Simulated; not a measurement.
The system is HgS.

```
CELL_PARAMETERS angstrom
0.00000 2.79076 2.79076
2.79076 0.00000 2.79076
2.79076 2.79076 0.00000
ATOMIC_POSITIONS crystal
Hg 0.00000 0.00000 0.00000
S 0.50000 0.50000 0.50000
```

Measurements of this composition are mostly on another form, of space group No. 152.

| Item | Value |
| --- | --- |
| Program | unnamed code |
| Task | relaxation of cell and atoms |
| Functional | PBEsol |
| Potentials or basis | all-electron LAPW, scalar-relativistic |
| Basis error allowed | 0.001 eV/atom |
| k mesh | 8 × 8 × 8 |
| Occupations | fermi-dirac, width 0.05 eV |
| Spin | no spin polarisation |

At the start: volume 21.74 Å³/atom.

Problem. How do energy, volume and symmetry change on relaxing?

Solution. Over 6 steps the energy falls by 24.5 meV/atom and the volume is 20.24 Å³/atom (-6.9 %); space group Fm-3m (No. 225, to 0.05 Å).

Step by step:
```
step  energy change (eV)  largest force (eV/Å)  volume (Å³)
   1              0.0000                0.0000        43.47
   2             -0.0197                0.0000        38.45
   3             -0.0485                0.0000        40.80
   4             -0.0491                0.0000        40.52
   5             -0.0491                0.0000        40.49
   6             -0.0491                0.0000        40.49
```

Final structure:
```cif
data_structure
_symmetry_space_group_name_H-M 'P 1'
_symmetry_Int_Tables_number 1
_cell_length_a 3.8543
_cell_length_b 3.8543
_cell_length_c 3.8543
_cell_angle_alpha 60.000
_cell_angle_beta 60.000
_cell_angle_gamma 60.000
_cell_volume 40.49
loop_
_atom_site_label
_atom_site_type_symbol
_atom_site_fract_x
_atom_site_fract_y
_atom_site_fract_z
_atom_site_occupancy
Hg1 Hg 0.00000 0.00000 0.00000 1
S1 S 0.50000 0.50000 0.50000 1
```

The PBEsol cell relaxation behind this (2 atoms in its input) needed 26 s of wall time on one thread of Arm Neoverse V2, with a peak memory of 0.3 GiB. Launch command: `dft run input.yaml --threads 1 --pin off --max-ram 3072MiB --backend cpu --events-out ev --progress --plain --runs-dir out`. The host was shared with other jobs. The program was a development build.
